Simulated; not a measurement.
MoS2, a slab with vacuum:

```
Mo S
1.0
     3.18454    0.00000    0.00000
    -1.59227    2.75789    0.00000
     0.00000    0.00000   21.67053
Mo S
2 4
Cartesian
  0.0000 1.8386 18.4451
  1.5923 0.9193 3.2254
  1.5923 0.9193 16.8949
  0.0000 1.8386 1.6741
  1.5923 0.9193 19.9965
  0.0000 1.8386 4.7756
```

Base run:

| Quantity | Value |
| --- | --- |
| Program | unnamed code |
| Functional | LDA |
| Potentials or basis | all-electron LAPW, scalar-relativistic |
| Cutoff | 242 eV (chosen from the basis error) |
| Basis error allowed | 0.002 eV/atom |
| k mesh | 10 × 10 × 2 |
| Occupations | fermi-dirac, width 0.05 eV |
| Spin | no spin polarisation |

Its results: band gap on the k mesh 1.36 eV, indirect (least direct gap 1.89 eV); largest force 0.375 eV/Å.

Problem. The run is repeated on the same cell with these changes: functional from LDA to r2SCAN. What comes out?

Solution. Band gap on the k mesh 1.47 eV, indirect (least direct gap 2.00 eV); largest force 0.035 eV/Å.

r2SCAN gives the wider gap, since meta-GGAs in the generalised Kohn-Sham scheme recover part of the derivative discontinuity.

A k mesh can miss the band edges.

Wall-clock times with 6 atoms in the input: LDA band structure, 66 s; r2SCAN band structure, 73 s. They ran on 4 threads of Intel Xeon at 2.5 GHz (Skylake/Cascade Lake). This isn't a like-for-like benchmark. The hosts were shared, so the times are rough. The program was a development build.
